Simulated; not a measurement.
**A vibration from a frozen displacement in InGa3N4**

Computed with DFT PBEsol, scalar-relativistic, plane waves, PAW. The runs took a 420 eV cutoff, a Γ-centred 12×12×4 mesh and Gaussian smearing (0.05 eV). No spin polarisation. Energies are free energies at this smearing, counted from the undisturbed cell; pressure is positive in compression.

The undisturbed cell (relaxed at this level; it needn't be the usual structure):

```
In Ga N
1.0
     3.26399    0.00000    0.00000
    -1.63199    2.82670    0.00000
     0.00000    0.00000   10.71344
In Ga N
1 3 4
Direct
  0.00000 0.00000 0.99786
  0.66667 0.33333 0.25936
  0.66667 0.33333 0.73802
  0.00000 0.00000 0.49855
  0.66667 0.33333 0.07984
  0.66667 0.33333 0.55610
  0.00000 0.00000 0.31671
  0.00000 0.00000 0.79536
```

Every In atom is moved by x along the Cartesian unit vector (0.000, -0.906, 0.422); the cell and all other atoms stay fixed. The cell's volume is 98.85 Å³; the moved atoms weigh 114.818 u together and the others 265.197 u.

```csv
x (Å),ΔE (meV/cell),total force on the moved atoms along the move (eV/Å),pressure (GPa)
-0.2000,219.77,1.8922,0.1051
-0.1500,132.60,1.5803,-0.0312
-0.1000,63.30,1.1747,-0.1084
-0.0500,17.02,0.6558,-0.1056
0.0000,0.00,0.0000,0.0029
0.0500,19.76,-0.8204,0.2449
0.1000,85.33,-1.8386,0.6526
0.1500,207.57,-3.0941,1.2627
0.1750,293.91,-3.8257,1.6563
0.2000,399.51,-4.6355,2.1164
```

What frequency belongs to this motion?

The force constant is k = −dF/dx = 14.762 eV/Å², from the parabola through x = -0.0500, 0 and 0.0500. In every cell the moved atoms swing against the rest, so the mass is μ = m₁m₂/(m₁ + m₂) = 80.127 u, and ν̃ = 521.5 cm⁻¹ × √(|k|/μ) = 224 cm⁻¹. The pattern needn't be a normal mode: ν̃² is then a weighted mean of the squared nonzero frequencies at the zone centre of this cell, taken without macroscopic field, so it lies between the lowest and the highest of them.

How far does the harmonic law reach?

At x = -0.200 Å, kx²/2 = 295.24 meV against the computed 219.77 meV (-25.6 %): the well softens in this direction at large amplitude.

The displacement points along one of the In–N bonds, which explains the lopsided well. Positive x drives In towards that nitrogen, where the overlap of closed shells makes the repulsion rise steeply; negative x stretches the same bond and the restoring force grows ever more slowly. At 0.2000 Å the energy cost is 399.51 meV on the compressed side against 219.77 meV on the stretched side, so the leading anharmonicity is cubic, as expected for a bond-stretching coordinate without inversion symmetry.

The pressure tells a related story. Its part odd in x comes, to first order, from the axial component of the move, since symmetry forbids a linear coupling of the in-plane component to volume. Its even part is positive, which means that the force constant for this pattern increases when the cell is compressed, corresponding to a positive Grüneisen parameter. The thermal shift and linewidth of a phonon don't follow from this single cut, because they also depend on anharmonic coupling to other modes.

Time and hardware: 10 of the runs behind this (PBEsol single point; inputs of 8 atoms) took 10 to 21 s of wall time each (median 11 s), on 2 threads of AMD EPYC 9R45 (Zen 5) or Arm Neoverse V1. Launch command: `dft run input.yaml --threads 2 --pin off --max-ram 5120MiB --backend cpu --events-out ev --progress --plain --runs-dir out`. The hosts were shared, so the times are rough. The program was a development build.
